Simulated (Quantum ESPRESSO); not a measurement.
The system is TlBiSe2.

```xyz
4
Lattice="2.1412 1.2362 7.5850 -2.1412 1.2362 7.5850 0.0000 -2.4724 7.5850" Properties=species:S:1:pos:R:3 pbc="T T T"
Bi   -0.1378    0.0920   -0.1243
Tl   -0.1384    0.0082   11.2978
Se   -0.0319   -0.0360    5.8643
Se   -0.0714    0.0733   16.8284
```

The cell comes from a database or a generator and needn't be the stable form of this composition.

The cell isn't the ideal one: atoms moved at random, drawn with an rms of 0.15 Å.

| Quantity | Value |
| --- | --- |
| Program | Quantum ESPRESSO 7.5 |
| Task | Berry-phase polarisation |
| Functional | LDA |
| Potentials or basis | JTH 2.0 LDA |
| Cutoff | 490 eV |
| Density cutoff | 2939 eV |
| k mesh | 4 × 4 × 4 |
| Occupations | fermi-dirac, width 0.05 eV |
| Spin | no spin polarisation |
| Form of the LDA correlation | PW92 |
| Mixing beta | 0.5 |
| Most SCF iterations | 120 |
| SCF threshold | 8e-10 Ry |
| k points per string | 8 × 8 × 8 |

The first run showed a gap, so the response started from a second, tighter run with fixed occupations.

Task: What formal polarisation does the Berry-phase calculation give along the three lattice vectors?

Result: 0.384, -1.362, 0.348 C/m², each defined up to a quantum of 1.061, 1.061, 1.061 C/m², that is 0.362, -1.283, 0.328 of the quanta. A formal value alone isn't measurable: only its change along an insulating path is.

Berry phases in units of 2π:
```csv
direction,ionic,electronic,their sum is defined modulo
a1,-0.461,0.823,1
a2,-0.366,-0.918,1
a3,-0.105,0.432,1
```

Caveat: the k mesh is coarse (spacing up to 0.43 Å⁻¹), so the values aren't converged; the gap on the mesh is small and may close between mesh points, in which case fixed occupations spoil the response; spin-orbit coupling is left out, which as a rule narrows the gap of such compounds by several tenths of an eV.

The Quantum ESPRESSO run behind this (4 atoms in its input) took 12 min of wall time on one thread of Intel Xeon Platinum 8375C (Ice Lake). The host was shared, so the time is rough.
